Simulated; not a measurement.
# TaRu: ideal fracture toughness from elastic constants and surface energies

Plane-wave DFT with scalar-relativistic PAW potentials. The crystal relaxes under PBE to P4/mmm with a = 3.056 Å, c = 3.423 Å, 15.99 Å³/atom. No spin polarisation.

Elastic constants with relaxed ions (PBEsol, cell P4/mmm with a = 3.028 Å, c = 3.382 Å, 420 eV, 14×14×12 k points) give Hill averages B = 272 GPa, G = 79 GPa, E = 216 GPa and ν = 0.368. Slabs with like faces (PBEsol) give, in J/m²:
| face, outer plane | planes | as cut | relaxed |
| --- | --- | --- | --- |
| (101) TaRu | 5 | 2.64 | 2.24 |
| (110) TaRu | 6 | 2.87 | 2.77 |

**Question.** Estimate the Griffith toughness for cleavage on the cheapest of these faces, and the stress that breaks a crystal with an inner crack of half-length 1 μm.

**Answer.** The cheapest face computed is (101) TaRu, γ = 2.24 J/m². A crack makes two faces, so G_c = 2γ = 4.49 J/m². In plane strain K_Ic = √(2γE/(1 − ν²)) = 1.06 MPa √m (1.15 with the unrelaxed γ). With σ_f = K_Ic/√(πa) and a = 1 μm the crystal breaks at 597 MPa. The estimate takes isotropic averages for a single crystal and only the faces computed, and it counts no plastic work. The slab has 5 planes, so γ still depends on its thickness. Pugh's ratio G/B = 0.29 is under 0.5, on the ductile side, where dislocations are likely to blunt the crack and real toughness is far higher.

Spin–orbit coupling is left out, which can shift energies with elements as heavy as these.

Cost: 9 of the runs behind this (inputs of 2 to 12 atoms) took 2.8 s to 57 min of wall time each (median 78 s), on 1 to 2 threads of various AMD EPYC, Arm Neoverse and Intel Xeon processors. Of these: PBEsol single point (4 runs, 2 to 12 atoms), 2.8 s to 5.3 min each; PBEsol relaxation (2 runs, 10 to 12 atoms), 7.9 to 57 min each. This isn't a like-for-like benchmark. The hosts were shared, and the program was a development build.
